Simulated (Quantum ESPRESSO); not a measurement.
# AsP (P1) in Quantum ESPRESSO: relaxation of the atoms with PBEsol

Aim: the relaxation of the atoms of AsP with PBEsol.

Program: Quantum ESPRESSO 7.5. These are calculated values, not measurements. Logs are shortened: lines on timing, memory, paths and dates and some standing lists are left out, and cuts for length are marked.

## Step 1: The structure

The typed cell holds 4 atoms: a = 5.913 Å, b = 5.765 Å, c = 4.729 Å, α = 92.29°, β = 91.78°, γ = 35.37°.

The cell comes from a database or a generator and needn't be the stable form of this composition.

## Step 2: Relaxation of the atoms, PBEsol

The input, pw.in:

```
&CONTROL
  calculation = 'relax'
  prefix = 'pwscf'
  outdir = './tmp'
  pseudo_dir = './pseudo'
  tprnfor = .true.
  disk_io = 'low'
  nstep = 40
  forc_conv_thr = 0.0004
  etot_conv_thr = 1d-05
/
&SYSTEM
  ibrav = 0
  nat = 4
  ntyp = 2
  ecutwfc = 45
  ecutrho = 360
  nbnd = 16
  input_dft = 'pbesol'
  occupations = 'smearing'
  smearing = 'mp'
  degauss = 0.01469973
/
&ELECTRONS
  conv_thr = 8d-10
  electron_maxstep = 120
  mixing_beta = 0.5
/
&IONS
  ion_dynamics = 'damp'
/
ATOMIC_SPECIES
P     30.9738 p_lda_v1.5.uspp.F.UPF
As    74.9216 as_lda_v1.uspp.F.UPF
CELL_PARAMETERS angstrom
   5.5999709400   -1.8977713200    0.0167725800
   5.5235907900    1.6520867400   -0.0092924000
  -0.1798897800   -0.0304392900    4.7253194500
ATOMIC_POSITIONS angstrom
P      1.4084194559    0.1853584130    0.2619960029
P     10.0947237062   -0.3110047236    4.4927683256
As     3.9793684775   -0.3115020344    3.0357494324
As     6.4048322044   -0.1150993760    1.6750854990
K_POINTS automatic
4 4 3 1 1 1
```

Potentials or basis: GBRV 1.5 LDA.

Launch:

```console
$ OMP_NUM_THREADS=1 pw.x -in pw.in > pw.out
```

pw.out:

```text
This program is part of the open-source Quantum ESPRESSO suite
     for quantum simulation of materials; please cite
         "P. Giannozzi et al., J. Phys.:Condens. Matter 21 395502 (2009);
         "P. Giannozzi et al., J. Phys.:Condens. Matter 29 465901 (2017);
         "P. Giannozzi et al., J. Chem. Phys. 152 154105 (2020);
     in publications or presentations arising from this work. More details at

     IMPORTANT: XC functional enforced from input :
     Exchange-correlation= PBESOL
                           (   1   4  10   8   0   0   0)
     Any further DFT definition will be discarded
     Please, verify this is what you really want

     G-vector sticks info
     --------------------
     sticks:   dense  smooth     PW     G-vecs:    dense   smooth      PW
     Sum        2013    1013    309                72515    25637    4455

     Using Slab Decomposition

     bravais-lattice index     =            0
     lattice parameter (alat)  =      11.1736  a.u.
     unit-cell volume          =     629.2658 (a.u.)^3
     number of atoms/cell      =            4
     number of atomic types    =            2
     number of electrons       =        20.00
     number of Kohn-Sham states=           16
     kinetic-energy cutoff     =      45.0000  Ry
     charge density cutoff     =     360.0000  Ry
     scf convergence threshold =      8.0E-10
     mixing beta               =       0.5000
     number of iterations used =            8  plain     mixing
     energy convergence thresh.=      1.0E-05
     force convergence thresh. =      4.0E-04
     Exchange-correlation= PBESOL
                           (   1   4  10   8   0   0   0)
     nstep                     =           40

     celldm(1)=  11.173619  celldm(2)=   0.000000  celldm(3)=   0.000000
     celldm(4)=   0.000000  celldm(5)=   0.000000  celldm(6)=   0.000000

     crystal axes: (cart. coord. in units of alat)
               a(1) = (   0.947089  -0.320959   0.002837 )
               a(2) = (   0.934171   0.279407  -0.001572 )
               a(3) = (  -0.030424  -0.005148   0.799165 )

     reciprocal axes: (cart. coord. in units 2 pi/alat)
               b(1) = (  0.495001 -1.654940  0.008184 )
               b(2) = (  0.568601  1.678123  0.032456 )
               b(3) = ( -0.000639  0.009174  1.251342 )

     PseudoPot. # 1 for P  read from file:
     p_lda_v1.5.uspp.F.UPF
     Pseudo is Ultrasoft + core correction, Zval =  5.0
     Generated by new atomic code, or converted to UPF format
     Using radial grid of  903 points,  6 beta functions with:
                l(1) =   0
                l(2) =   0
                l(3) =   1
                l(4) =   1
                l(5) =   2
                l(6) =   2
     Q(r) pseudized with  8 coefficients,  rinner =    1.300   1.300   1.300
                                                       1.300   1.300

     PseudoPot. # 2 for As read from file:
     as_lda_v1.uspp.F.UPF
     Pseudo is Ultrasoft + core correction, Zval =  5.0
     Generated by new atomic code, or converted to UPF format
     Using radial grid of  875 points,  6 beta functions with:
                l(1) =   0
                l(2) =   0
                l(3) =   1
                l(4) =   1
                l(5) =   2
                l(6) =   2
     Q(r) pseudized with  8 coefficients,  rinner =    1.300   1.300   1.300
                                                       1.300   1.300

     atomic species   valence    mass     pseudopotential
     P                 5.00    30.97380     P ( 1.00)
     As                5.00    74.92160     As( 1.00)

     No symmetry found

   Cartesian axes

     site n.     atom                  positions (alat units)
         1        P      tau(   1) = (   0.2381974   0.0313485   0.0443098  )
         2        P      tau(   2) = (   1.7072592  -0.0525983   0.7598346  )
         3        As     tau(   3) = (   0.6730064  -0.0526824   0.5134178  )
         4        As     tau(   4) = (   1.0832103  -0.0194661   0.2832970  )

     number of k points=    24  Methfessel-Paxton smearing, width (Ry)=  0.0147
                       cart. coord. in units 2pi/alat
        k(    1) = (   0.1328438   0.0044270   0.2136369), wk =   0.0833333
        k(    2) = (   0.1332697  -0.0016892  -0.6205908), wk =   0.0833333
        k(    3) = (   0.1330567   0.0013689  -0.2034769), wk =   0.0833333
        k(    4) = (   0.2749941   0.4239578   0.2217510), wk =   0.0833333
        k(    5) = (   0.2754200   0.4178416  -0.6124767), wk =   0.0833333
        k(    6) = (   0.2752070   0.4208997  -0.1953629), wk =   0.0833333
[... 16 lines left out ...]
        k(   23) = (   0.1148695  -0.8349552  -0.6266590), wk =   0.0833333
        k(   24) = (   0.1146566  -0.8318971  -0.2095451), wk =   0.0833333

     Dense  grid:    72515 G-vectors     FFT dimensions: (  72,  72,  54)

     Smooth grid:    25637 G-vectors     FFT dimensions: (  48,  48,  40)

     Initial potential from superposition of free atoms

     starting charge      19.9993, renormalised to      20.0000
     Starting wfcs are   16 randomized atomic wfcs

     Self-consistent Calculation

     iteration #  1     ecut=    45.00 Ry     beta= 0.50
     Davidson diagonalization with overlap
     ethr =  1.00E-02,  avg # of iterations =  2.8

     Threshold (ethr) on eigenvalues was too large:
     Diagonalizing with lowered threshold

     Davidson diagonalization with overlap
     ethr =  2.56E-04,  avg # of iterations =  2.6

     total energy              =    -110.91019096 Ry
     estimated scf accuracy    <       0.05453703 Ry
[... 57 lines left out ...]
     iteration # 10     ecut=    45.00 Ry     beta= 0.50
     Davidson diagonalization with overlap
     ethr =  2.23E-11,  avg # of iterations =  5.9

     End of self-consistent calculation

          k = 0.1328 0.0044 0.2136 (  3208 PWs)   bands (ev):

    -8.9050  -6.9790  -3.0086  -1.5670   0.8109   2.1596   2.6032   3.5088
     3.9499   4.5792   6.0525   6.9422   7.6799   9.0304   9.6816  10.0151
[... 113 lines left out ...]
    -6.8218  -5.9173  -5.0081  -3.4790   0.9923   1.2241   1.5871   2.6194
     3.5685   4.0702   5.9478   7.4216   7.8224   8.5111   9.0241   9.8029

     the Fermi energy is     5.5261 ev

!    total energy              =    -110.91729893 Ry
     estimated scf accuracy    <          2.6E-10 Ry
     smearing contrib. (-TS)   =      -0.00000255 Ry
     internal energy E=F+TS    =    -110.91729638 Ry

     convergence has been achieved in  10 iterations

     Forces acting on atoms (cartesian axes, Ry/au):

     atom    1 type  1   force =    -0.04390190   -0.05888355   -0.03332187
     atom    2 type  1   force =     0.02212876   -0.02300465    0.00044589
     atom    3 type  2   force =     0.01096527    0.02912491   -0.03389898
     atom    4 type  2   force =     0.01080787    0.05276329    0.06677495

     Total force =     0.130389     Total SCF correction =     0.000020

     Damped Dynamics Calculation

     Entering Dynamics:    iteration =     1

ATOMIC_POSITIONS (angstrom)
P                1.3982238202        0.1716834855        0.2542574384
P               10.0998628174       -0.3163472490        4.4928718788
As               3.9819150174       -0.3047381579        3.0278768433
As               6.4073421889       -0.1028457996        1.6905930994

     NEW-OLD atomic charge density approx. for the potential

     Self-consistent Calculation

[... 122 further cycles ...]
     iteration #  6     ecut=    45.00 Ry     beta= 0.50
     Davidson diagonalization with overlap
     ethr =  5.88E-12,  avg # of iterations =  4.0

     End of self-consistent calculation

          k = 0.1328 0.0044 0.2136 (  3208 PWs)   bands (ev):

    -8.8577  -6.7402  -3.8443  -0.8246   0.4699   2.1681   2.3730   3.7659
     3.7953   4.3990   7.0357   7.2638   7.7187   8.2179  10.0872  10.9858
[... 113 lines left out ...]
    -6.5601  -6.4763  -4.4159  -3.5764   0.6840   1.0451   2.1173   2.5076
     3.5394   3.8913   6.3312   6.9646   8.0879   8.4427   8.9608   9.1665

     the Fermi energy is     5.6884 ev

!    total energy              =    -110.98321255 Ry
     estimated scf accuracy    <          1.0E-10 Ry
     smearing contrib. (-TS)   =       0.00000094 Ry
     internal energy E=F+TS    =    -110.98321349 Ry

     convergence has been achieved in   6 iterations

     Forces acting on atoms (cartesian axes, Ry/au):

     atom    1 type  1   force =     0.00007383    0.00012276   -0.00005873
     atom    2 type  1   force =    -0.00034149   -0.00024871   -0.00042873
     atom    3 type  2   force =     0.00093898   -0.00006420    0.00059015
     atom    4 type  2   force =    -0.00067132    0.00019015   -0.00010269

     Total force =     0.001455     Total SCF correction =     0.000012

     Entering Dynamics:    iteration =    18

     <vel(dt)|acc(dt)> =  -0.93109550

ATOMIC_POSITIONS (angstrom)
P                1.0503870563        0.0118427047        0.3530580965
P                9.8963082058       -0.2877990568        4.3801589155
As               4.2751301012       -0.1743270624        2.7834334316
As               6.6655184807       -0.1019643066        1.9489488164

     NEW-OLD atomic charge density approx. for the potential

     Self-consistent Calculation

     iteration #  1     ecut=    45.00 Ry     beta= 0.50
     Davidson diagonalization with overlap
     ethr =  1.00E-06,  avg # of iterations =  2.0

     Threshold (ethr) on eigenvalues was too large:
     Diagonalizing with lowered threshold

     Davidson diagonalization with overlap
     ethr =  8.20E-10,  avg # of iterations =  5.8

     total energy              =    -110.98321444 Ry
     estimated scf accuracy    <       0.00000014 Ry
[... 15 lines left out ...]
     iteration #  4     ecut=    45.00 Ry     beta= 0.50
     Davidson diagonalization with overlap
     ethr =  2.59E-11,  avg # of iterations =  4.5

     End of self-consistent calculation

          k = 0.1328 0.0044 0.2136 (  3208 PWs)   bands (ev):

    -8.8599  -6.7413  -3.8452  -0.8248   0.4712   2.1665   2.3706   3.7645
     3.7974   4.3983   7.0337   7.2622   7.7201   8.2178  10.0883  10.9862
[... 113 lines left out ...]
    -6.5615  -6.4790  -4.4160  -3.5777   0.6836   1.0428   2.1167   2.5069
     3.5408   3.8910   6.3322   6.9643   8.0898   8.4430   8.9617   9.1684

     the Fermi energy is     5.6892 ev

!    total energy              =    -110.98321446 Ry
     estimated scf accuracy    <          3.1E-10 Ry
     smearing contrib. (-TS)   =       0.00000094 Ry
     internal energy E=F+TS    =    -110.98321541 Ry

     convergence has been achieved in   4 iterations

     Forces acting on atoms (cartesian axes, Ry/au):

     atom    1 type  1   force =     0.00006263    0.00016929   -0.00005384
     atom    2 type  1   force =    -0.00028359   -0.00023861   -0.00028536
     atom    3 type  2   force =     0.00061107   -0.00012578    0.00038798
     atom    4 type  2   force =    -0.00039011    0.00019510   -0.00004878

     Total force =     0.000993     Total SCF correction =     0.000019

     Entering Dynamics:    iteration =    19

     <vel(dt)|acc(dt)> =   0.96722463

ATOMIC_POSITIONS (angstrom)
P                1.0498142377        0.0116064181        0.3529257902
P                9.8956642584       -0.2877358822        4.3799493652
As               4.2766089888       -0.1740476428        2.7840987296
As               6.6652563590       -0.1020706141        1.9486253750

     NEW-OLD atomic charge density approx. for the potential

     Self-consistent Calculation

     iteration #  1     ecut=    45.00 Ry     beta= 0.50
     Davidson diagonalization with overlap
     ethr =  1.00E-06,  avg # of iterations =  2.0

     Threshold (ethr) on eigenvalues was too large:
     Diagonalizing with lowered threshold

     Davidson diagonalization with overlap
     ethr =  2.35E-09,  avg # of iterations =  5.5

     total energy              =    -110.98321579 Ry
     estimated scf accuracy    <       0.00000043 Ry
[... 22 lines left out ...]
     iteration #  5     ecut=    45.00 Ry     beta= 0.50
     Davidson diagonalization with overlap
     ethr =  4.29E-12,  avg # of iterations =  6.3

     End of self-consistent calculation

          k = 0.1328 0.0044 0.2136 (  3208 PWs)   bands (ev):

    -8.8629  -6.7430  -3.8461  -0.8252   0.4733   2.1642   2.3673   3.7621
     3.8011   4.3968   7.0307   7.2602   7.7218   8.2182  10.0897  10.9861
[... 113 lines left out ...]
    -6.5633  -6.4828  -4.4162  -3.5798   0.6836   1.0393   2.1156   2.5060
     3.5432   3.8901   6.3338   6.9638   8.0928   8.4432   8.9624   9.1713

     the Fermi energy is     5.6907 ev

!    total energy              =    -110.98321588 Ry
     estimated scf accuracy    <          1.8E-10 Ry
     smearing contrib. (-TS)   =       0.00000095 Ry
     internal energy E=F+TS    =    -110.98321683 Ry

     convergence has been achieved in   5 iterations

     Forces acting on atoms (cartesian axes, Ry/au):

     atom    1 type  1   force =    -0.00004278    0.00022186   -0.00001747
     atom    2 type  1   force =    -0.00008844   -0.00020068   -0.00005778
     atom    3 type  2   force =     0.00009489   -0.00020730    0.00004452
     atom    4 type  2   force =     0.00003633    0.00018612    0.00003074

     Total force =     0.000440     Total SCF correction =     0.000020

     Damped Dynamics: convergence achieved in  19 steps

     End of damped dynamics calculation

     Final energy =    -110.9832158785 Ry

Begin final coordinates
     new unit-cell volume =    629.26580 a.u.^3 (    93.24757 Ang^3 )
     density =      3.77154 g/cm^3

CELL_PARAMETERS (angstrom)
   5.599970940  -1.897771320   0.016772580
   5.523590790   1.652086740  -0.009292400
  -0.179889780  -0.030439290   4.725319450

ATOMIC_POSITIONS (angstrom)
P                1.0498142377        0.0116064181        0.3529257902
P                9.8956642584       -0.2877358822        4.3799493652
As               4.2766089888       -0.1740476428        2.7840987296
As               6.6652563590       -0.1020706141        1.9486253750
End final coordinates

=------------------------------------------------------------------------------=
   JOB DONE.
=------------------------------------------------------------------------------=
```

Wall time 5 min (1 thread of AMD EPYC 9R45 (Zen 5), shared host); peak memory 0.29 GiB.

Results:

```yaml
Free_energy: -1510.0036 eV
Energy_gained_by_relaxing: 224.2 meV/atom
Ionic_steps: 20
Largest_force_after_relaxing: 0.006 eV/Å
```

Forces in eV/Å, atoms in the order of the input:
```
P   -0.001  0.006  0.000
P   -0.002 -0.005 -0.001
As   0.002 -0.005  0.001
As   0.001  0.005  0.001
```

The path:
| step | energy change (eV) | largest force (eV/Å) |
| --- | --- | --- |
| 1 | 0.0000 | 2.2057 |
| 2 | -0.0945 | 1.8687 |
| 3 | -0.3802 | 1.0052 |
| 4 | -0.5267 | 1.5378 |
| 5 | -0.6325 | 0.8039 |
| 6 | -0.7585 | 0.8905 |
| 7 | -0.8392 | 0.8051 |
| 8 | -0.8623 | 0.6178 |
| 9 | -0.8851 | 0.2314 |
| 10 | -0.8864 | 0.3374 |
| 11 | -0.8884 | 0.2572 |
| 12 | -0.8915 | 0.1302 |
| 13 | -0.8937 | 0.0935 |
| 14 | -0.8955 | 0.0963 |
| 15 | -0.8965 | 0.0723 |
| 16 | -0.8966 | 0.0583 |
| 17 | -0.8968 | 0.0194 |
| 18 | -0.8968 | 0.0286 |
| 19 | -0.8968 | 0.0189 |
| 20 | -0.8968 | 0.0060 |

Final structure:
```xyz
4
Lattice="5.6000 -1.8978 0.0168 5.5236 1.6521 -0.0093 -0.1799 -0.0304 4.7253" Properties=species:S:1:pos:R:3 pbc="T T T"
P     1.0498    0.0116    0.3529
P     9.8957   -0.2877    4.3799
As    4.2766   -0.1740    2.7841
As    6.6653   -0.1021    1.9486
```

Caveat: the k mesh is coarse; the potentials were made for another functional, which shifts forces and pressure; this smearing can shift energies of a crystal with a gap.

## Step 3: For comparison

An earlier run on the cell as given: functional PBE; potentials or basis SSSP 1.3 efficiency PBE; cutoff 748 eV; density cutoff 5987 eV; k mesh 8 × 8 × 6; occupations fermi-dirac, width 0.05 eV; no spin polarisation.

* Pressure: 0.5 GPa
* Largest force: 2.436 eV/Å
* Band gap on the k mesh: none (metal or under the smearing width)
